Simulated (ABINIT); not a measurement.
# TiS (P-6m2) in ABINIT: convergence with cutoff

Aim: find how far cutoff must go before the results for TiS settle, at PBE. This setting moves, with any that are tied to it; all else stays.

Program: ABINIT 10.8.3 (patched build). These are calculated values, not measurements. Logs are shortened: lines on timing, memory, paths and dates and some standing lists are left out, and cuts for length are marked. The log counts tension as positive stress, the text compression.

**1. The crystal as given**

The structure is hexagonal, space group P-6m2 (No. 187). The conventional cell has a = 3.267 Å, b = 3.267 Å, c = 3.217 Å, α = 90.00°, β = 90.00°, γ = 120.00°. Ti (site symmetry -6m2) has 6 S at 2.48 Å as nearest neighbours. S (site symmetry -6m2) is surrounded by 6 Ti at 2.48 Å.

The cell comes from a database or a generator and needn't be the stable form of this composition.

**2. With cutoff 17 Ha**

Contents of run.abi:

```
pp_dirpath "./"
pseudos "Ti.upf, S.upf"

acell 3.2671707815 3.2671707815 3.21706211 Angstrom
rprim
     1.0000000000     0.0000000000     0.0000000000
    -0.5000000000     0.8660254038     0.0000000000
     0.0000000000     0.0000000000     1.0000000000
ntypat 2
znucl 22 16
natom 2
typat 1 2
xred
     0.6666666667     0.3333333333     0.0000000000
     0.0000000000     0.0000000000     0.5000000000

ecut 17.0

kptopt 1
ngkpt 9 9 8
nshiftk 1
shiftk 0.0 0.0 0.0

ixc 11

nband 13
occopt 7
tsmear 0.1 eV

nstep 100
tolvrs 1.0e-10

iomode 3
prtwf 0
prtden 0
prteig 0
prtebands 0
enunit 2
```

Potentials or basis: PseudoDojo NC SR PBE v0.4 stringent.

Started as:

```sh
> abinit run.abi > log 2>&1
```

run.abo:

```text
.Version 10.8.3 of ABINIT
 Symmetries : space group P-6 m 2 (#187); Bravais hP (primitive hexag.)
================================================================================
 Values of the parameters that define the memory need of the present run
     intxc =       0    ionmov =       0      iscf =       7    lmnmax =       6
     lnmax =       6     mgfft =      24  mpssoang =       3    mqgrid =    3001
     natom =       2  nloc_mem =       1    nspden =       1   nspinor =       1
    nsppol =       1      nsym =      12    n1xccc =    2501    ntypat =       2
    occopt =       7   xclevel =       2
       mpw =         682          nfft =       13824          nkpt =          60
================================================================================
================================================================================

--------------------------------------------------------------------------------
------------- Echo of variables that govern the present computation ------------
--------------------------------------------------------------------------------
 -outvars: echo values of preprocessed input variables --------
            acell      6.1740579836E+00  6.1740579836E+00  6.0793663179E+00 Bohr
              amu      4.78800000E+01  3.20660000E+01
             ecut      1.70000000E+01 Hartree
           enunit           2
                       outvar_i_n : Printing only first  50 k-points.
              ixc          11
                       outvar_i_n : Printing only first  50 k-points.
         kptrlatt        9    0    0      0    9    0      0    0    8
          kptrlen      4.86349305E+01
            natom           2
            nband          13
            ngfft          24      24      24
             nkpt          60
            nstep         100
             nsym          12
           ntypat           2
                       prtocc : prtvol=0, do not print more k-points.
           occopt           7
           prtden           0
        prtebands           0
           prteig           0
            prtwf           0
[... 151 lines left out ...]
   2.00000    0.00000    0.00000    0.00000    0.00000
 prteigrs : prtvol=0 or 1, do not print more k-points.

 Fermi (or HOMO) energy (eV) =  11.00502   Average Vxc (eV)= -11.92662
 Eigenvalues (   eV  ) for nkpt=  60  k points:
 kpt#   1, nband= 13, wtk=  0.00154, kpt=  0.0000  0.0000  0.0000 (reduced coord)
 -48.19351  -25.04377  -24.88926  -24.88925   -5.17079    7.48967    7.48967    7.78334
   8.56275   12.65162   12.65162   13.74580   13.74658
 prteigrs : prtvol=0 or 1, do not print more k-points.

--- !EnergyTerms
iteration_state     : {dtset: 1, }
comment             : Components of total free energy in Hartree
kinetic             :  2.64918388565532E+01
hartree             :  1.32717675226026E+01
xc                  : -1.18594192947537E+01
Ewald energy        : -5.26993812527809E+01
psp_core            :  2.12772788688202E+00
local_psp           : -5.01192189304844E+01
non_local_psp       :  2.52218621401031E+00
internal            : -7.02644989979707E+01
'-kT*entropy'       : -3.62789725471611E-05
total_energy        : -7.02645352769432E+01
total_energy_eV     : -1.91199540881526E+03
band_energy         : -7.34598902615623E+00
...

 Cartesian components of stress tensor (hartree/bohr^3)
  sigma(1 1)=  3.02464735E-03  sigma(3 2)=  0.00000000E+00
  sigma(2 2)=  3.02464735E-03  sigma(3 1)=  0.00000000E+00
  sigma(3 3)=  2.93759209E-03  sigma(2 1)=  0.00000000E+00

-Cartesian components of stress tensor (GPa)         [Pressure= -8.8134E+01 GPa]
- sigma(1 1)=  8.89881973E+01  sigma(3 2)=  0.00000000E+00
- sigma(2 2)=  8.89881973E+01  sigma(3 1)=  0.00000000E+00
- sigma(3 3)=  8.64269430E+01  sigma(2 1)=  0.00000000E+00

== END DATASET(S) ==============================================================
================================================================================

 -outvars: echo values of variables after computation  --------
            acell      6.1740579836E+00  6.1740579836E+00  6.0793663179E+00 Bohr
           etotal     -7.0264535277E+01
            fcart     -0.0000000000E+00 -3.3003327620E-24 -0.0000000000E+00
                      -0.0000000000E+00  3.3003327620E-24 -0.0000000000E+00
            rprim      1.0000000000E+00  0.0000000000E+00  0.0000000000E+00
                      -5.0000000000E-01  8.6602540380E-01  0.0000000000E+00
                       0.0000000000E+00  0.0000000000E+00  1.0000000000E+00
           strten      3.0246473482E-03  3.0246473477E-03  2.9375920857E-03
                       0.0000000000E+00  0.0000000000E+00  0.0000000000E+00
           xangst      1.6335853909E+00  9.4315096502E-01  0.0000000000E+00
                       1.6335855259E-10 -9.4315104315E-11  1.6085310550E+00
             xred      6.6666666670E-01  3.3333333330E-01  0.0000000000E+00
                       3.3333336091E-11 -3.3333336091E-11  5.0000000000E-01
 Calculation completed.
```

Run time: 13 s. Hardware: 1 thread of Arm Neoverse V2, shared host; peak memory 0.06 GiB.

What came out:

```yaml
Free_energy: -1911.9954 eV
Pressure: -88.1 GPa
Band_gap_on_the_k_mesh: none (metal or under the smearing width)
Valence_electrons_inside_the_program's_atomic_spheres: Ti 9.33; S 3.98
```

**3. With cutoff 21 Ha**

run.abi, as its differences from that of step 2:

```diff
@@ -16,3 +16,3 @@
 
-ecut 17.0
+ecut 21.0
```

Potentials or basis: PseudoDojo NC SR PBE v0.4 stringent.

Started as:

```sh
> abinit run.abi > log 2>&1
```

It took 18 s on 1 thread of Arm Neoverse V2, shared host; peak memory 0.06 GiB.

It converged, with:

* Free energy: -1915.6014 eV
* Pressure: -41.9 GPa
* Band gap on the k mesh: none (metal or under the smearing width)
* Valence electrons inside the program's atomic spheres: Ti 9.48; S 4.00

**4. With cutoff 25 Ha**

run.abi, as its differences from that of step 3:

```diff
@@ -16,3 +16,3 @@
 
-ecut 21.0
+ecut 25.0
```

Started as:

```sh
> abinit run.abi > log 2>&1
```

It took 25 s on 1 thread of Arm Neoverse V2, shared host; peak memory 0.07 GiB.

It converged, with:

* Free energy: -1916.9421 eV
* Pressure: -18.0 GPa
* Band gap on the k mesh: none (metal or under the smearing width)
* Valence electrons inside the program's atomic spheres: Ti 9.51; S 4.00

**5. With cutoff 29.5 Ha**

run.abi, as its differences from that of step 4:

```diff
@@ -16,3 +16,3 @@
 
-ecut 25.0
+ecut 29.5
```

Started as:

```sh
> abinit run.abi > log 2>&1
```

It took 30 s on 1 thread of Arm Neoverse V2, shared host; peak memory 0.07 GiB.

The run converged. Its results:

```
Free energy                                           : -1917.4325 eV
Pressure                                              : -4.8 GPa
Band gap on the k mesh                                : none (metal or under the smearing width)
Valence electrons inside the program's atomic spheres : Ti 9.54; S 4.01
```

**6. With cutoff 35.5 Ha**

run.abi, as its differences from that of step 5:

```diff
@@ -16,3 +16,3 @@
 
-ecut 29.5
+ecut 35.5
```

Potentials or basis: PseudoDojo NC SR PBE v0.4 stringent.

Started as:

```sh
> abinit run.abi > log 2>&1
```

Wall time 44 s (1 thread of Arm Neoverse V2, shared host); peak memory 0.09 GiB.

Results (log left out):

```
Free energy                                           : -1917.5375 eV
Pressure                                              : -0.3 GPa
Band gap on the k mesh                                : none (metal or under the smearing width)
Valence electrons inside the program's atomic spheres : Ti 9.54; S 4.02
```

**7. With cutoff 42 Ha**

run.abi, as its differences from that of step 6:

```diff
@@ -16,3 +16,3 @@
 
-ecut 35.5
+ecut 42.0
```

Started as:

```sh
> abinit run.abi > log 2>&1
```

It took 57 s on 1 thread of Arm Neoverse V2, shared host; peak memory 0.1 GiB.

The run converged. Its results:

- Free energy: -1917.5436 eV
- Pressure: 0.2 GPa
- Band gap on the k mesh: none (metal or under the smearing width)
- Valence electrons inside the program's atomic spheres: Ti 9.55; S 4.02

**8. With cutoff 48.5 Ha**

run.abi, as its differences from that of step 7:

```diff
@@ -16,3 +16,3 @@
 
-ecut 42.0
+ecut 48.5
```

Started as:

```sh
> abinit run.abi > log 2>&1
```

It took 68 s on 1 thread of Arm Neoverse V2, shared host; peak memory 0.11 GiB.

Results (log left out):

```
Free energy                                           : -1917.5439 eV
Pressure                                              : 0.2 GPa
Band gap on the k mesh                                : none (metal or under the smearing width)
Valence electrons inside the program's atomic spheres : Ti 9.54; S 4.00
```

**9. With cutoff 56.5 Ha**

run.abi, as its differences from that of step 8:

```diff
@@ -16,3 +16,3 @@
 
-ecut 48.5
+ecut 56.5
```

Potentials or basis: PseudoDojo NC SR PBE v0.4 stringent.

Started as:

```sh
> abinit run.abi > log 2>&1
```

Wall time 95 s (1 thread of Arm Neoverse V2, shared host); peak memory 0.12 GiB.

The run converged. Its results:

| Item | Value |
| --- | --- |
| Free energy | -1917.5441 eV |
| Pressure | 0.2 GPa |
| Band gap on the k mesh | none (metal or under the smearing width) |
| Valence electrons inside the program's atomic spheres | Ti 9.54; S 4.01 |

**10. With cutoff 67 Ha**

run.abi, as its differences from that of step 9:

```diff
@@ -16,3 +16,3 @@
 
-ecut 56.5
+ecut 67.0
```

Started as:

```sh
> abinit run.abi > log 2>&1
```

Run time: 2 min. Hardware: 1 thread of Arm Neoverse V2, shared host; peak memory 0.15 GiB.

It converged, with:

- Free energy: -1917.5443 eV
- Pressure: 0.2 GPa
- Band gap on the k mesh: none (metal or under the smearing width)
- Valence electrons inside the program's atomic spheres: Ti 9.53; S 4.01

**11. Summary**

```tsv
cutoff	energy less the tightest run, at zero smearing (meV/atom)	pressure (GPa)	SCF cycles	CPU time (s)	peak memory (GiB)
17 Ha	2774.37	-88.13	10	13	0.06
21 Ha	971.41	-41.95	10	18	0.06
25 Ha	301.09	-18.01	11	25	0.07
29.5 Ha	55.90	-4.78	11	30	0.07
35.5 Ha	3.42	-0.28	11	44	0.09
42 Ha	0.35	0.17	11	57	0.1
48.5 Ha	0.23	0.18	11	68	0.11
56.5 Ha	0.13	0.17	11	95	0.12
67 Ha	0.00	0.18	11	120	0.15
```

Against the tightest run, the energy stays within 1 meV/atom from 42 Ha on; the pressure stays within 0.1 GPa from 42 Ha on. The tightest run that finished is the yardstick and may itself not be fully converged.
